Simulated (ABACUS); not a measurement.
# InRh in ABACUS: the effect of target pressure

InRh:

```
CELL_PARAMETERS angstrom
3.19600 0.00000 0.00000
0.00000 3.19600 0.00000
0.00000 0.00000 3.19600
ATOMIC_POSITIONS crystal
In 0.50000 0.50000 0.50000
Rh 0.00000 0.00000 0.00000
```

Alike in all runs:

- Program: ABACUS 3.10.1
- Task: relaxation of cell and atoms
- Functional: PBE
- Potentials or basis: PseudoDojo NC SR 0.4.1 PBE standard
- Cutoff: 1211 eV
- Density cutoff: 4844 eV
- Basis: plane waves
- k mesh: 6 × 6 × 6
- Occupations: fermi-dirac, width 0.05 eV
- Spin: no spin polarisation

Each run relaxes the cell or the atoms first.

```tsv
target pressure	relaxed volume (Å³/atom)
0 GPa	?
5 GPa	16.47
10 GPa	16.04
20 GPa	15.34
30 GPa	14.78
```

Problem. What does the run with target pressure 0 GPa give?

Solution. Relaxed volume 16.98 Å³/atom.

Worked out: In Murnaghan's law V^(-B') rises as a straight line in P. The other rows fit best with B' = 4.6, V0 = 16.97 Å³/atom and B0 = 155 GPa, which gives 16.97 Å³/atom at 0 GPa, against the run's 16.98.

Time and hardware: 5 timed runs behind this (PBE cell relaxation; inputs of 2 atoms) took 13 to 31 s of wall time each (median 18 s), on 4 MPI ranks of Intel Xeon 6975P-C (Granite Rapids). The hosts were shared with other jobs.
